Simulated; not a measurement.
**TiP₂O₇ — quadrupolar parameters**

The cell is a computed structure from the Materials Project (it need not be an observed phase).

Space group P2_1 (No. 4); a = 4.8463, b = 7.9965, c = 6.9876 Å, β = 106.01°.

```
site  Wyckoff  site symmetry       x       y       z
  Ti       2a              1  0.7863  0.5487  0.2702
  P3       2a              1  0.6096  0.8653  0.4946
  P4       2a              1  0.7622  0.2875  0.8896
  O7       2a              1  0.9746  0.7329  0.1693
  O8       2a              1  0.8422  0.3936  0.0754
  O9       2a              1  0.8486  0.9925  0.5452
 O10       2a              1  0.7196  0.6899  0.4803
 O11       2a              1  0.5799  0.3731  0.3659
 O12       2a              1  0.4300  0.6404  0.0973
 O13       2a              1  0.4174  0.9121  0.2770
```

One atom of each set is listed.

Level of theory: DFT, PBE, plane waves and PAW, scalar-relativistic, 420 eV cutoff, Γ-centred 5×3×4 k-points, Fermi–Dirac smearing 0.02 eV.

V_zz is the principal component of the electric field gradient with the largest magnitude, η = (V_xx − V_yy)/V_zz and C_Q = eQV_zz/h. ν_Q = 3|C_Q|/[2I(2I − 1)].

49Ti: I = 7/2, Q = 247.0 mb; O-17: I = 5/2, Q = -25.58 mb. Quadrupole moments are those of Pyykkö's year-2017 table.

```csv
site,atoms,first shell,C_Q (MHz),η,ν_Q (MHz)
Ti,2,6 O at 1.91–1.96 Å,-5.19,0.25,0.371
O7,2,"1 P at 1.51 Å, 1 Ti at 1.96 Å, angle 146°",-5.79,0.10,0.868
O8,2,"1 P at 1.51 Å, 1 Ti at 1.91 Å, angle 157°",-5.77,0.07,0.865
O9,2,"1 P at 1.51 Å, 1 Ti at 1.93 Å, angle 145°",-5.69,0.12,0.854
O10,2,"1 P at 1.51 Å, 1 Ti at 1.95 Å, angle 136°",-5.45,0.17,0.817
O11,2,"1 P at 1.51 Å, 1 Ti at 1.95 Å, angle 135°",-5.47,0.08,0.821
O12,2,"1 P at 1.52 Å, 1 Ti at 1.96 Å, angle 135°",-5.52,0.32,0.829
O13,2,"2 P at 1.59–1.60 Å, angle 127°",-7.86,0.49,1.18
```

At O7, O8, O9, O10, O11 and O12 V_zz points along the shorter of its two bonds, to P (within 11°) in each case. At O13 V_zz runs parallel to the line that joins its two neighbours (within 1°).

P has no stable isotope with a ground-state quadrupole moment in the table, so these sites are left out.

At this cell the PBE pressure is 6 GPa, so with PBE the cell would grow if it were relaxed. The entry's cell may itself be off. The largest force is 0.7 eV/Å, so the atoms aren't at the calculated equilibrium and relaxing them would move these values.

The run took 1.7 min of wall time (1.7 min of CPU time) and 0.66 GiB at its peak, on 1 thread of Arm Neoverse V1 (aarch64; 8 cores open to the job, memory cap 2.5 GiB, no GPU), a shared host with a load of 0.3 a core.
